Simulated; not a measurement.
Crystal: EuAl4.

```
CELL_PARAMETERS angstrom
-2.16794 2.16794 5.59596
2.16794 -2.16794 5.59596
2.16794 2.16794 -5.59596
ATOMIC_POSITIONS crystal
Eu 0.00000 0.00000 0.00000
Al 0.38578 0.38578 0.00000
Al 0.61422 0.61422 0.00000
Al 0.25000 0.75000 0.50000
Al 0.75000 0.25000 0.50000
```

The cell is a database's computed one.

Base run:

| Property | Result |
| --- | --- |
| Program | unnamed code |
| Functional | PBEsol |
| Potentials or basis | built-in PAW |
| Cutoff | 420 eV (not typed: the program's choice for these potentials) |
| k mesh | 9 × 9 × 9 |
| Occupations | fermi-dirac, width 0.05 eV |
| Spin | collinear spin, random start |
| Starting moments | [-3.77, 0.0, 0.0, 0.0, 0.0] μB |

Its results: band gap on the k mesh none (metal or under the smearing width); pressure -1.6 GPa; largest force 0.149 eV/Å.

Task: The run is repeated on the same cell with these changes: spin from collinear spin, random start to no spin polarisation. What comes out?

Result: Band gap on the k mesh none (metal or under the smearing width); pressure -4.1 GPa; largest force 0.320 eV/Å.

Caveats: without U or exact exchange the f levels are misplaced, which can close gaps and shift moments and volumes; the PAW data sets come from PBE, with cores solved anew for the run's functional, which leaves a small shift of forces and pressure; spin-orbit coupling is left out, which moves the levels of the heavy elements (some runs).

Of two timed runs behind this (PBEsol single point; inputs of 5 atoms), the shorter took 12 s of wall time and the longer 37 s, on one thread of Intel Xeon at 2.3 GHz. Launch command: `dft run input.yaml --threads 1 --pin off --max-ram 3584MiB --backend cpu --events-out ev --progress --plain --runs-dir out`. The hosts were shared with other jobs. The program was a development build.
